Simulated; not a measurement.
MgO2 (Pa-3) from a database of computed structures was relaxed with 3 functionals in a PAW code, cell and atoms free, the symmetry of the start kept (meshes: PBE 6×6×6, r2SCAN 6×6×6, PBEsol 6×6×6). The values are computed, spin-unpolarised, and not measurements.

The PBEsol result:
```cif
data_structure
_symmetry_space_group_name_H-M 'Pa-3'
_symmetry_Int_Tables_number 205
_cell_length_a 4.8410
_cell_length_b 4.8410
_cell_length_c 4.8410
_cell_angle_alpha 90.000
_cell_angle_beta 90.000
_cell_angle_gamma 90.000
_cell_volume 113.45
loop_
_atom_site_label
_atom_site_type_symbol
_atom_site_symmetry_multiplicity
_atom_site_Wyckoff_symbol
_atom_site_fract_x
_atom_site_fract_y
_atom_site_fract_z
_atom_site_occupancy
Mg1 Mg 4 a 0.00000 0.50000 0.50000 1
O1 O 8 c 0.41163 0.08837 0.91163 1
```

The symmetry is Pa-3 (No. 205, cubic); conventional cell a = 4.841 Å, 9.45 Å³ an atom. Around Mg lie 6 O at 2.08 Å; around O lie 1 O at 1.48 Å and 3 Mg at 2.08 Å.

Question: How does the cell change with r2SCAN?

Answer: a = 4.834 Å; the volume differs by -0.4 % from PBEsol's. Mg has 6 O at 2.08 Å; O has 1 O at 1.49 Å and 3 Mg at 2.08 Å.

Question: What lattice does PBE give?

Answer: a = 4.895 Å; the volume differs by +3.4 % from PBEsol's. Mg has 6 O at 2.11 Å; O has 1 O at 1.50 Å and 3 Mg at 2.11 Å.

Wall times with 12 atoms in the input: PBE band structure, 2.3 s; PBEsol relaxation, 4.4 s; r2SCAN relaxation, 5.5 s; PBE relaxation, 13 s. They ran on one NVIDIA H100 GPU, with 2 threads of AMD EPYC 7R13 (Zen 3). This isn't a like-for-like benchmark. The hosts were shared, and the program was a development build.
